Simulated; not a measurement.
MnI2:

```xyz
3
Lattice="4.1600 0.0000 0.0000 -2.0800 3.6027 0.0000 0.0000 0.0000 6.8200" Properties=species:S:1:pos:R:3 pbc="T T T"
I     2.0800    1.2009    5.1150
I     0.0000    2.4018    1.7050
Mn    0.0000    0.0000    0.0000
```

Base run:

* Program: an electronic-structure code
* Functional: PBEsol
* Potentials or basis: built-in PAW
* Cutoff: 420 eV (not typed: the program's choice for these potentials)
* k mesh: 7 × 7 × 4
* Occupations: fermi-dirac, width 0.05 eV
* Spin: collinear spin, ferromagnetic start
* Starting moments: [0.0, 0.0, 4.0] μB

Its results: band gap on the k mesh 1.12 eV, indirect (least direct gap 1.26 eV); pressure -2.5 GPa; net moment 5.00 μB per cell; site moments I +0.10; Mn +4.49 μB; largest force 0.533 eV/Å.

Question: The run is repeated on the same cell with these changes: functional from PBEsol to LDA. What comes out?

Answer: Band gap on the k mesh 0.89 eV, indirect (least direct gap 1.03 eV); pressure -4.0 GPa; net moment 5.00 μB per cell; site moments I +0.11; Mn +4.45 μB; largest force 0.658 eV/Å.

LDA binds more tightly than PBEsol, so the same cell stands under less pressure.

Caveats: spin-orbit coupling is left out, which moves the levels of the heavy elements; the cell's inner coordinates are idealised or old, which leaves forces on the atoms; the PAW data sets come from PBE, with cores solved anew for the run's functional, which leaves a small shift of forces and pressure; this functional lacks dispersion, which binds the layers, so the pressure and a relaxed spacing across them are unreliable (some runs).

Wall-clock times with 3 atoms in the input: PBEsol band structure, 13 s on 2 threads of Intel Xeon 6975P-C (Granite Rapids); LDA band structure, 41 s on one thread of Intel Xeon at 2.3 GHz. Launch command of the longer: `dft run input.yaml --threads 1 --pin off --max-ram 3584MiB --backend cpu --events-out ev --progress --plain --runs-dir out`. This isn't a like-for-like benchmark. The hosts were shared, and the program was a development build.
